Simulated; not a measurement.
# Which way does ZnCl2 + CaF2 ⇌ ZnF2 + CaCl2 run?

Plane-wave DFT with scalar-relativistic PAW potentials, cutoff 420 eV, Γ-centred meshes chosen by cell and gap, Gaussian smearing with energies taken to zero width. Every cell was relaxed (cell and atoms) in a run of its own, within the symmetry of its start. Functional: PBE.

Total energies hold large constants for each element; a whole number of eV per atom of each element is taken off below, which cancels in a balanced reaction.

```tsv
compound	lowest structure computed	structures tried	V (Å³/atom)	gap on mesh (eV)	E (eV per formula unit, common shift removed)
ZnCl2	I-42d	8	28.84	4.09	-4.5030
CaF2	Fm-3m	7	13.95	7.14	-10.8108
ZnF2	P4_2/mnm	7	12.19	3.52	-6.0977
CaCl2	Pnnm	4	29.13	5.33	-8.0979
```

Task: Work out the reaction energy at 0 K.

Result: ΔE = E(ZnF2) + E(CaCl2) − E(ZnCl2) − E(CaF2) = 1.118 eV, or 108 kJ per mole of reaction (186 meV/atom). The left side is lower: Zn takes Cl and Ca takes F. Pauling's electronegativities (Ca 1.0, Zn 1.65; Cl 3.16, F 3.98) would pair Ca with F, the most ionic bond; the result follows that. All four are computed as solids; where they are solids at ordinary conditions entropy changes little. A lower structure that wasn't tried would shift the value, and mixed crystals may lie lower than either side.

Time and hardware: 4 timed runs behind this (PBE cell relaxation; inputs of 3 to 6 atoms) took 1.3 s to 2.9 min of wall time each, on 1 to 4 threads of various AMD EPYC, Arm Neoverse and Intel Xeon processors. The hosts were shared, so the times are rough. The program was a development build.
